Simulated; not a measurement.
InGaP2:

```
CELL_PARAMETERS angstrom
2.02737 1.17050 6.63434
-2.02737 1.17050 6.63434
0.00000 -2.34101 6.63434
ATOMIC_POSITIONS crystal
In 0.49975 0.49975 0.49975
Ga 0.99978 0.99978 0.99978
P 0.37004 0.37004 0.37004
P 0.88043 0.88043 0.88043
```

The cell comes from a database or a generator and needn't be the stable form of this composition.

| Item | Value |
| --- | --- |
| Program | unnamed code |
| Task | single point |
| Functional | PBEsol |
| Potentials or basis | all-electron LAPW, scalar-relativistic |
| Cutoff | 273 eV (chosen from the basis error) |
| Basis error allowed | 0.001 eV/atom |
| k mesh | 8 × 8 × 8 |
| Occupations | fermi-dirac, width 0.05 eV |
| Spin | no spin polarisation |

On this cell: pressure -2.6 GPa; largest force 0.055 eV/Å; band gap on the k mesh 0.48 eV, direct.

The same run follows on a disturbed copy (atoms moved at random, drawn with an rms of 0.05 Å):

```xyz
4
Lattice="2.0274 1.1705 6.6343 -2.0274 1.1705 6.6343 0.0000 -2.3410 6.6343" Properties=species:S:1:pos:R:3 pbc="T T T"
In   -0.0198    0.0153    9.9334
Ga   -0.0021    0.1003   19.8656
P     0.0382    0.0231    7.4471
P    -0.0187    0.0197   17.5376
```

Q: What does the disturbed cell give?

A: The energy moves by +18.8 meV/atom; pressure -2.2 GPa; largest force 1.075 eV/Å; band gap on the k mesh 0.44 eV, direct.

Forces on the atoms (eV/Å):
```
In   0.011  0.017  0.537
Ga   0.177 -0.466  0.662
P   -0.208  0.446 -0.956
P    0.020  0.002 -0.243
```

Stress tensor (GPa, compression positive):
```
-3.34  0.07 -0.15
 0.07 -2.96  0.25
-0.15  0.25 -0.41
```

Caveats: spin-orbit coupling is left out, which moves the levels of the heavy elements.

A k mesh can miss the band edges.

Run times: of two timed runs behind this (PBEsol single point; inputs of 4 atoms), the shorter needed 48 s of wall time and the longer 3.2 min, on 2 threads of Arm Neoverse V2. Launch command: `dft run input.yaml --threads 2 --pin off --max-ram 8192MiB --backend cpu --events-out ev --progress --plain --runs-dir out`. The hosts were shared, so the times are rough. The program was a development build.
